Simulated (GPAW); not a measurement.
# Ag2O (Pn-3m) in GPAW: further runs

The runs below take Ag2O through relaxation of cell and atoms, with PBEsol.

All numbers are computed with GPAW 26.7.0; they aren't measurements. Logs are shortened: lines on timing, memory, paths and dates and some standing lists are left out, and cuts for length are marked. The log counts tension as positive stress, the text compression.

## 1. Starting point

The structure is cubic, space group Pn-3m (No. 224). Conventional cell: a = 4.718 Å, b = 4.718 Å, c = 4.718 Å, α = 90.00°, β = 90.00°, γ = 90.00°. Ag (site symmetry -3m) has 2 O at 2.04 Å as nearest neighbours. O (site symmetry -43m) is surrounded by 4 Ag at 2.04 Å.

## 2. Relaxation of cell and atoms, PBEsol, target pressure 5 GPa, at which the enthalpy is minimised

Input file run.py:

```python
from ase.filters import FrechetCellFilter
from ase.io import read, write
from ase.optimize import BFGS
from ase.units import GPa
from gpaw import GPAW, PW, setup_paths

setup_paths.insert(0, '.')

atoms = read('Ag2O.xyz')

calc = GPAW(mode=PW(800),
            xc='PBEsol',
            kpts={'size': (5, 5, 5), 'gamma': True},
            occupations={'name': 'fermi-dirac', 'width': 0.05},
            nbands=66,
            convergence={'density': 1e-05, 'forces': 0.0001},
            maxiter=150,
            txt='gpaw.txt')
atoms.calc = calc
opt = BFGS(FrechetCellFilter(atoms, scalar_pressure=5 * GPa), trajectory='relax.traj', logfile='-')
done = opt.run(fmax=0.02, steps=60)
calc.write('gs.gpw')
write('result.traj', atoms)
print('Converged:', done)
print('Cell:', atoms.cell.cellpar().round(4))
print('Volume:', round(atoms.get_volume(), 4))
print(atoms.get_scaled_positions().round(5))
```

Input file Ag2O.xyz:

```xyz
6
Lattice="4.7180000000 0.0000000000 0.0000000000 0.0000000000 4.7180000000 0.0000000000 0.0000000000 0.0000000000 4.7180000000" Properties=species:S:1:pos:R:3 pbc="T T T"
Ag     3.5385000000      1.1795000000      3.5385000000
Ag     3.5385000000      3.5385000000      1.1795000000
Ag     1.1795000000      3.5385000000      3.5385000000
Ag     1.1795000000      1.1795000000      1.1795000000
O      2.3590000000      2.3590000000      2.3590000000
O      0.0000000000      0.0000000000      0.0000000000
```

Potentials or basis: PAW data sets generated in the run's folder for this functional, pw.

On the command line:

```console
gpaw-setup -f PBEsol Ag O
OMP_NUM_THREADS=1 python run.py
```

gpaw.txt:

```text
__  _  _
 | _ |_)|_||  |
 |__||  | ||/\| - 26.7.0

Input parameters:
  mode=PW(ecut=800.0),
  convergence={'density': 1e-05, 'forces': 0.0001},
  kpts=MonkhorstPack(size=(5, 5, 5), gamma=True),
  maxiter=150,
  nbands=66,
  occupations=Occupations(name='fermi-dirac', width=0.05),
  xc=XC(name='PBEsol')

Diagonalizing LCAO Hamiltonian
Converting LCAO to pw mode
    .-----------.
   /|           |
  / | Ag        |
 *  |           |
 |  |      Ag   |
 |  |    O  Ag  |
 |  .-----------.
 | / Ag        /
 |/           /
 O-----------*

Atoms  # Å, Bohr magnetons
|   | symbol |        x |        y |        z |    initial magnetic moments |
|---|--------|----------|----------|----------|-----------------------------|
| 0 |     Ag | 3.538500 | 1.179500 | 3.538500 | ( 0.0000,  0.0000,  0.0000) |
| 1 |     Ag | 3.538500 | 3.538500 | 1.179500 | ( 0.0000,  0.0000,  0.0000) |
| 2 |     Ag | 1.179500 | 3.538500 | 3.538500 | ( 0.0000,  0.0000,  0.0000) |
| 3 |     Ag | 1.179500 | 1.179500 | 1.179500 | ( 0.0000,  0.0000,  0.0000) |
| 4 |      O | 2.359000 | 2.359000 | 2.359000 | ( 0.0000,  0.0000,  0.0000) |
| 5 |      O | 0.000000 | 0.000000 | 0.000000 | ( 0.0000,  0.0000,  0.0000) |

Unit cell  # Å
| periodic |        x |        y |        z |  lengths |    angles |
|----------|----------|----------|----------|----------|-----------|
|      yes | 4.718000 | 0.000000 | 0.000000 | 4.718000 | 90.000000 |
|      yes | 0.000000 | 4.718000 | 0.000000 | 4.718000 | 90.000000 |
|      yes | 0.000000 | 0.000000 | 4.718000 | 4.718000 | 90.000000 |

Number of symmetries: 24
Symmetry operations  # r_c * U_cc + t_c -> r_c
|    | kind |            matrix            |
|----|------|------------------------------|
|  0 |  E   |  1, 0, 0,  0, 1, 0,  0, 0, 1 |
|  1 |  σ   |  1, 0, 0,  0, 0, 1,  0, 1, 0 |
|  2 |  σ   |  1, 0, 0,  0, 0,-1,  0,-1, 0 |
|  3 |  C2  |  1, 0, 0,  0,-1, 0,  0, 0,-1 |
|  4 |  σ   |  0, 1, 0,  1, 0, 0,  0, 0, 1 |
|  5 |  C3  |  0, 1, 0,  0, 0, 1,  1, 0, 0 |
|  6 |  C3  |  0, 1, 0,  0, 0,-1, -1, 0, 0 |
|  7 |  S4  |  0, 1, 0, -1, 0, 0,  0, 0,-1 |
|  8 |  C3  |  0, 0, 1,  1, 0, 0,  0, 1, 0 |
[... 233 lines left out ...]
       O

Atoms  # Å, Bohr magnetons
|   | symbol |         x |         y |         z |    initial magnetic moments |
|---|--------|-----------|-----------|-----------|-----------------------------|
| 0 |     Ag |  3.533450 |  1.177817 |  3.533450 | ( 0.0000,  0.0000,  0.0000) |
| 1 |     Ag |  3.533450 |  3.533450 |  1.177817 | ( 0.0000,  0.0000,  0.0000) |
| 2 |     Ag |  1.177817 |  3.533450 |  3.533450 | ( 0.0000,  0.0000,  0.0000) |
| 3 |     Ag |  1.177817 |  1.177817 |  1.177817 | ( 0.0000,  0.0000,  0.0000) |
| 4 |      O |  2.355634 |  2.355634 |  2.355634 | ( 0.0000,  0.0000,  0.0000) |
| 5 |      O | -0.000000 | -0.000000 | -0.000000 | ( 0.0000,  0.0000,  0.0000) |

Unit cell  # Å
| periodic |         x |         y |         z |  lengths |    angles |
|----------|-----------|-----------|-----------|----------|-----------|
|      yes |  4.711267 | -0.000000 | -0.000000 | 4.711267 | 90.000000 |
[... 274 lines left out ...]
|  5 |  C3  |  0, 1, 0,  0, 0, 1,  1, 0, 0 |
|  6 |  C3  |  0, 1, 0,  0, 0,-1, -1, 0, 0 |
|  7 |  S4  |  0, 1, 0, -1, 0, 0,  0, 0,-1 |
|  8 |  C3  |  0, 0, 1,  1, 0, 0,  0, 1, 0 |
[... 205 lines left out ...]
No gap
No difference between direct/indirect transitions

Stress tensor  # eV/Ang^3
|         x |         y |         z |
|-----------|-----------|-----------|
| -0.034346 |  0.000000 |  0.000000 |
|  0.000000 | -0.034346 |  0.000000 |
|  0.000000 |  0.000000 | -0.034346 |

Forces  # eV/Ang
|        x |        y |        z |
|----------|----------|----------|
| -0.00011 |  0.00011 | -0.00011 |  # Ag   0
| -0.00011 | -0.00011 |  0.00011 |  # Ag   1
|  0.00011 | -0.00011 | -0.00011 |  # Ag   2
|  0.00011 |  0.00011 |  0.00011 |  # Ag   3
| -0.00000 |  0.00000 |  0.00000 |  # O    4
| -0.00000 |  0.00000 | -0.00000 |  # O    5
[... 9 lines left out ...]
       O

Atoms  # Å, Bohr magnetons
|   | symbol |         x |        y |         z |    initial magnetic moments |
|---|--------|-----------|----------|-----------|-----------------------------|
| 0 |     Ag |  3.473339 | 1.157777 |  3.473339 | ( 0.0000,  0.0000,  0.0000) |
| 1 |     Ag |  3.473339 | 3.473339 |  1.157777 | ( 0.0000,  0.0000,  0.0000) |
| 2 |     Ag |  1.157777 | 3.473339 |  3.473339 | ( 0.0000,  0.0000,  0.0000) |
| 3 |     Ag |  1.157777 | 1.157777 |  1.157777 | ( 0.0000,  0.0000,  0.0000) |
| 4 |      O |  2.315558 | 2.315558 |  2.315558 | ( 0.0000,  0.0000,  0.0000) |
| 5 |      O | -0.000000 | 0.000000 | -0.000000 | ( 0.0000,  0.0000,  0.0000) |

Unit cell  # Å
| periodic |         x |         y |         z |  lengths |    angles |
|----------|-----------|-----------|-----------|----------|-----------|
|      yes |  4.631116 | -0.000000 | -0.000000 | 4.631116 | 90.000000 |
|      yes | -0.000000 |  4.631116 |  0.000000 | 4.631116 | 90.000000 |
|      yes | -0.000000 |  0.000000 |  4.631116 | 4.631116 | 90.000000 |

Number of symmetries: 24
Symmetry operations  # r_c * U_cc + t_c -> r_c
|    | kind |            matrix            |
|----|------|------------------------------|
|  0 |  E   |  1, 0, 0,  0, 1, 0,  0, 0, 1 |
|  1 |  σ   |  1, 0, 0,  0, 0, 1,  0, 1, 0 |
|  2 |  σ   |  1, 0, 0,  0, 0,-1,  0,-1, 0 |
|  3 |  C2  |  1, 0, 0,  0,-1, 0,  0, 0,-1 |
|  4 |  σ   |  0, 1, 0,  1, 0, 0,  0, 0, 1 |
|  5 |  C3  |  0, 1, 0,  0, 0, 1,  1, 0, 0 |
|  6 |  C3  |  0, 1, 0,  0, 0,-1, -1, 0, 0 |
|  7 |  S4  |  0, 1, 0, -1, 0, 0,  0, 0,-1 |
|  8 |  C3  |  0, 0, 1,  1, 0, 0,  0, 1, 0 |
[... 147 lines left out ...]
SCF iterations
|iter     | |      energy | eigst |  dens |force |
|---------|-|-------------|-------|-------|------|
|iter:   1| |  -24.812600 | -2.75 |       |      |
|iter:   2| |  -24.810560 | -4.98 | -2.44 |      |
|iter:   3| |  -24.805466c| -4.22 | -2.51 |      |
|iter:   4| |  -24.805527c| -5.99 | -3.37 |      |
|iter:   5| |  -24.805575c| -5.87 | -3.64 |      |
|iter:   6| |  -24.805575c| -7.33 | -4.43 |      |
|iter:   7| |  -24.805576c| -7.43c| -4.77 |      |
|iter:   8| |  -24.805576c| -7.62c| -5.07c|      |
|iter:   9| |  -24.805576c| -7.93c| -5.26c|-3.57 |
|iter:  10| |  -24.805576c| -8.50c| -5.98c|-4.44c|

Converged in 10 steps
Energy contributions relative to reference atoms: (reference = -582183.804181)

Energy contributions:
  Kinetic:          31.403262
  Coulomb:         -34.228501
  Zero:              0.709217
  External:          0.000000
  Xc:              -22.688503
  Entropy:          -0.002100
  Spinorbit:         0.000000
  ----------------------------
  Free energy:     -24.806626
  Extrapolated:    -24.805576
[... 28 lines left out ...]
No gap
No difference between direct/indirect transitions

Stress tensor  # eV/Ang^3
|         x |         y |         z |
|-----------|-----------|-----------|
| -0.030981 |  0.000000 |  0.000000 |
|  0.000000 | -0.030981 |  0.000000 |
|  0.000000 |  0.000000 | -0.030981 |

Forces  # eV/Ang
|        x |        y |        z |
|----------|----------|----------|
| -0.00004 |  0.00004 | -0.00004 |  # Ag   0
| -0.00004 | -0.00004 |  0.00004 |  # Ag   1
|  0.00004 | -0.00004 | -0.00004 |  # Ag   2
|  0.00004 |  0.00004 |  0.00004 |  # Ag   3
| -0.00000 |  0.00000 |  0.00000 |  # O    4
| -0.00000 | -0.00000 | -0.00000 |  # O    5

# Writing to gs.gpw (mode='')
```

stdout:

```text
Step          Energy          fmax
BFGS:    0      -21.605229        0.599774
BFGS:    1      -21.619932        0.557329
BFGS:    2      -21.706088        0.051703
BFGS:    3      -21.706948        0.003754
Converged: True
Cell: [ 4.6311  4.6311  4.6311 90.     90.     90.    ]
Volume: 99.3246
[[0.75 0.25 0.75]
 [0.75 0.75 0.25]
 [0.25 0.75 0.75]
 [0.25 0.25 0.25]
 [0.5  0.5  0.5 ]
 [0.   0.   0.  ]]
```

Run time: 4.5 min. Hardware: 1 thread of Arm Neoverse V1, shared host; peak memory 0.35 GiB.

What came out:

```
Free energy                                            : -24.8066 eV
Relaxed volume                                         : 16.55 Å³/atom
Relaxed cell                                           : a = 4.631 Å, b = 4.631 Å, c = 4.631 Å, α = 90.00°, β = 90.00°, γ = 90.00°
Space group after relaxing (to 0.05 Å)                 : Pn-3m (No. 224)
Energy change on relaxing (the enthalpy is what falls) : +12.6 meV/atom
Ionic steps                                            : 4
Pressure after relaxing                                : 5.0 GPa
Band gap on the k mesh                                 : none (metal or under the smearing width)
```

The path:
| step | energy change (eV) | largest force (eV/Å) | pressure (GPa) | volume (Å³) |
| --- | --- | --- | --- | --- |
| 1 | 0.0000 | 0.0000 | -0.49 | 105.02 |
| 2 | -0.0007 | 0.0000 | -0.12 | 104.57 |
| 3 | 0.0914 | 0.0002 | 5.50 | 98.85 |
| 4 | 0.0758 | 0.0001 | 4.96 | 99.32 |

Final structure:
```
Ag O
1.0
     4.63112    0.00000    0.00000
     0.00000    4.63112    0.00000
     0.00000    0.00000    4.63112
Ag O
4 2
Direct
  0.75000 0.25000 0.75000
  0.75000 0.75000 0.25000
  0.25000 0.75000 0.75000
  0.25000 0.25000 0.25000
  0.50000 0.50000 0.50000
  0.00000 0.00000 0.00000
```

Levels at points of the mesh, in eV from the Fermi level:
```
           k point  band 37  band 38  band 39  band 40  band 41  band 42  band 43  band 44
(0.00, 0.00, 0.00)    -2.88    -0.09    -0.09    -0.09    -0.01     1.54     1.54     7.36
```

Caveat: the real-space grid changes only in steps as the cell moves.

## 3. Relaxation of cell and atoms, PBEsol, target pressure 10 GPa, at which the enthalpy is minimised

Edit run.py of step 2 so:

```diff
@@ -19,3 +19,3 @@
 atoms.calc = calc
-opt = BFGS(FrechetCellFilter(atoms, scalar_pressure=5 * GPa), trajectory='relax.traj', logfile='-')
+opt = BFGS(FrechetCellFilter(atoms, scalar_pressure=10 * GPa), trajectory='relax.traj', logfile='-')
 done = opt.run(fmax=0.02, steps=60)
```

Ag2O.xyz is that of step 2.

Potentials or basis: PAW data sets generated in the run's folder for this functional, pw.

On the command line:

```console
gpaw-setup -f PBEsol Ag O
OMP_NUM_THREADS=1 python run.py
```

Run time: 4.9 min. Hardware: 1 thread of Arm Neoverse V1, shared host; peak memory 0.34 GiB.

Results (log left out):

* Free energy: -24.6307 eV
* Relaxed volume: 15.91 Å³/atom
* Relaxed cell: a = 4.571 Å, b = 4.571 Å, c = 4.571 Å, α = 90.00°, β = 90.00°, γ = 90.00°
* Space group after relaxing (to 0.05 Å): Pn-3m (No. 224)
* Energy change on relaxing (the enthalpy is what falls): +41.9 meV/atom
* Ionic steps: 4
* Pressure after relaxing: 9.8 GPa
* Band gap on the k mesh: 0.17 eV, direct

The path:
| step | energy change (eV) | largest force (eV/Å) | pressure (GPa) | volume (Å³) |
| --- | --- | --- | --- | --- |
| 1 | 0.0000 | 0.0000 | -0.49 | 105.02 |
| 2 | -0.0005 | 0.0000 | 0.22 | 104.16 |
| 3 | 0.3339 | 0.0001 | 11.61 | 94.25 |
| 4 | 0.2514 | 0.0000 | 9.81 | 95.48 |

Final structure:
```xyz
6
Lattice="4.5706 0.0000 0.0000 0.0000 4.5706 0.0000 0.0000 0.0000 4.5706" Properties=species:S:1:pos:R:3 pbc="T T T"
Ag    3.4280    1.1427    3.4280
Ag    3.4280    3.4280    1.1427
Ag    1.1427    3.4280    3.4280
Ag    1.1427    1.1427    1.1427
O     2.2853    2.2853    2.2853
O     0.0000    0.0000    0.0000
```

Levels at points of the mesh, in eV from the valence-band top:
```csv
k point,band 37,band 38,band 39,band 40,band 41,band 42,band 43,band 44
"(0.00, 0.00, 0.00)",-2.91,0.00,0.00,0.00,0.17,1.45,1.45,7.64
```

Caveat: the real-space grid changes only in steps as the cell moves; an odd mesh through Γ misses points on the zone boundary, where band edges often lie.
